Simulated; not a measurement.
A run on AlNi that went wrong

The input below was meant for crystalline AlNi, with r2SCAN, plane waves and PAW.

```yaml
crystal:
  lattice:
    - [1.938694, -1.95319015, 0.0]
    - [1.938694, 1.95319015, 0.0]
    - [0.0, 0.0, 3.0994300413]
  atoms:
    - { symbol: Al, position: [0.0, 0.0, 0.0] }
    - { symbol: Ni, position: [0.5, 0.5, 0.5] }
basis:
  ecutwfc: 500
kpoints:
  mp_grid: { grid: [16, 16, 14] }
hamiltonian:
  xc: r2scan
  hubbard: { sites: [{ species: Fe, l: d, u_eff: 4.0 }] }
scf:
  occupations: { method: gaussian, width: 0.1 }
output:
  forces: true
  stress: true
  eigenvalues: true
```

Command:

```bash
dft run input.yaml --threads 1 --pin off --max-ram 2560MiB --backend cpu --events-out ev --progress --plain --runs-dir out
```

The program printed:

```text
Error: inconsistent input (hamiltonian.hubbard.sites[].species, crystal.atoms): hamiltonian.hubbard: Fe is not a species of this cell
```

Problem. What is the cause?
A. Two atoms' positions swapped
B. An SCF threshold too tight for the iterations allowed
C. A functional's name that the program doesn't know
D. A charge on a gapped cell under fixed occupations
E. A Hubbard U on a species that isn't in the cell

Solution. E. The entry names no atom of the cell. The cure is the entry removed.

Fix:

```diff
 hamiltonian:
-  hubbard: { sites: [{ species: Fe, l: d, u_eff: 4.0 }] }
```

Result of the mended run: no gap, a pressure of 0.56 GPa.

The mended run took 70 s on 1 thread of Intel(R) Xeon(R) Processor @ 2.50GHz (Skylake/Cascade Lake), on a shared host, peak memory 0.57 GiB.